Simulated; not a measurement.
**SCF settings and convergence: MgCr$_{2}$O$_{4}$**

System: MgCr$_{2}$O$_{4}$, an experimental structure (space group Cmcm); the cell holds 14 atoms. Sizeable forces remain on the atoms, so the positions aren't those of the computed minimum. Source: COD entry 1552503, which need not be the ambient phase.

```
Mg Cr O
1.0
     1.42554   -4.74465    0.00000
     1.42554    4.74465    0.00000
     0.00000    0.00000    9.67853
Mg Cr O
2 4 8
Cartesian
  1.4255 -3.7103 7.2589
  1.4255 3.7103 2.4196
  1.4255 -1.2621 5.5235
  1.4255 1.2621 0.6843
  1.4255 1.2621 4.1550
  1.4255 -1.2621 8.9943
  0.0000 0.0000 4.8393
  0.0000 0.0000 0.0000
  1.4255 -0.3521 7.2589
  1.4255 0.3521 2.4196
  1.4255 -2.2053 1.0975
  1.4255 2.2053 5.9368
  1.4255 2.2053 8.5810
  1.4255 -2.2053 3.7417
```

Numbers behind element symbols give the atom's place in this list.

These are results of an electronic-structure code, DFT, r2SCAN, PAW, plane waves, scalar-relativistic, not measurements.

```json
{
  "Plane-wave cutoff": "500 eV",
  "k-point mesh": "4×4×2 (Γ-centred)",
  "Occupations": "Fermi–Dirac smearing, 0.1 eV",
  "Valence electrons": "124",
  "Spin": "off"
}
```

The starting density is a sum of atomic densities corrected by a trained network, so it is already close to self-consistency.

A semilocal functional without U tends to delocalise d and f electrons, and can give a metal where the real compound is an insulator. Spin is off, though the compound may be magnetic.

The mesh is coarse, so energy differences (and at times their sign) aren't converged.

The run was started with:
```sh
dft run input.yaml --threads 2 --pin off --max-ram 5120MiB --backend cpu --events-out ev --progress --plain --runs-dir out
```

Machine: 2 threads of Arm Neoverse V1, on a shared host.

One run per row. The search for lower states is off throughout, and rows that name a mixer don't switch to direct minimisation unless they say so. “A, then B” is a new run with the settings A changed by B. Counts include iterations that the program adds to test a close or to solve more bands, and some failed runs stop two short of their limit.

| settings | iteration limit | outcome | wall time (s) | result against the default run |
| --- | --- | --- | --- | --- |
| default SCF settings | default | converged in 11 iterations | 19 | reference |
| Anderson, β 3.0, history 8 | 70 | input refused | 0.03 | invalid value for `scf.mixing.beta`: must be finite and in (0, 1]; got 3 |
| Anderson, β 3.0, history 8, then β lowered to 0.75 | 70 | converged in 11 iterations | 16 | the same free energy |
| Broyden, β 0.7, preconditioner LDOS | 70 | converged in 9 iterations | 17 | the same free energy |
| linear mixing, β 0.9, no preconditioner | 70 | cut off at the time limit after 69 iterations | 580 | cycles |
| one k-point (Gamma), no switch to direct minimisation | 70 | converged in 12 iterations | 7.2 | free energy shifted by +547 meV/atom, forces change by up to 2.871 eV/Å, pressure -1.9 GPa against -9.7 |
| fixed occupations | 70 | converged in 10 iterations | 16 | free energy shifted by +15.8 meV/atom, zero-width estimate shifted by -2.9 meV/atom, but the bands overlap, so whole fillings don't suit this cell, forces change by up to 0.109 eV/Å, pressure -10.4 GPa against -9.7 |
| k-point mesh 2x2x1 | 70 | converged in 11 iterations | 7.8 | free energy shifted by -5.7 meV/atom, forces change by up to 0.390 eV/Å, pressure -10.6 GPa against -9.7 |
| Anderson, β 0.2, history 4, no preconditioner | 70 | converged in 13 iterations | 17 | the same free energy |
| Broyden, β 0.7, history 8, no preconditioner | 70 | converged in 12 iterations | 16 | the same free energy |
| cutoff 30 eV | 70 | input refused | 0.12 | inconsistent input (basis.ecutwfc, kpoints): the smallest per-k basis holds n_pw = 44 plane waves (k-point 1, counted from 0 among those solved) but the deck needs at least 63 band(s) per channel, [...] |
| Broyden, β 0.9, history 8, no preconditioner | 70 | converged in 12 iterations | 16 | the same free energy |

With the default settings (MSR1 mixing, preconditioner Kerker) the run converges, with no gap on the k-mesh. At the default threshold and band count the same state takes 9 iterations at best (“Broyden, β 0.7, preconditioner LDOS”) and 13 at worst (“Anderson, β 0.2, history 4, no preconditioner”). 3 of 12 runs gave no result.
